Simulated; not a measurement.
NiO2:

```
Ni O
1.0
     1.40213    0.80952    6.97429
    -1.40213    0.80952    6.97429
     0.00000   -1.61904    6.97429
Ni O
1 2
Direct
  0.00000 0.00000 0.00000
  0.37879 0.37879 0.37879
  0.62121 0.62121 0.62121
```

The cell comes from a database or a generator and needn't be the stable form of this composition.

Base run:

* Program: an electronic-structure code
* Functional: BLYP
* Potentials or basis: built-in PAW
* Cutoff: 420 eV (not typed: the program's choice for these potentials)
* k mesh: 11 × 11 × 11
* Occupations: fermi-dirac, width 0.05 eV
* Spin: collinear spin, ferromagnetic start
* Starting moments: [1.0, 0.0, 0.0] μB

Its results: band gap on the k mesh 1.39 eV, indirect (least direct gap 1.65 eV); pressure 4.6 GPa; net moment 0.00 μB per cell; largest force 0.279 eV/Å.

Task: After a change of settings the same cell gave: band gap on the k mesh 1.19 eV, indirect (least direct gap 1.46 eV); pressure -7.9 GPa; net moment 0.00 μB per cell; largest force 0.975 eV/Å. Which change was it?
A. functional from BLYP to revPBE
B. functional from BLYP to LDA
C. functional from BLYP to PBEsol

Result: B.

LDA binds more tightly than BLYP, so the same cell stands under less pressure.

Caveats: the PAW data sets come from PBE, with cores solved anew for the run's functional, which leaves a small shift of forces and pressure; the starting moments weren't kept.

Wall times with 3 atoms in the input: BLYP band structure, 34 s; LDA band structure, 36 s; revPBE band structure, 36 s; PBEsol band structure, 43 s. They ran on 2 threads of Intel Xeon at 2.5 GHz (Skylake/Cascade Lake). The times give a sense of scale, and aren't a controlled comparison. The hosts were shared, so the times are rough. The program was a development build.
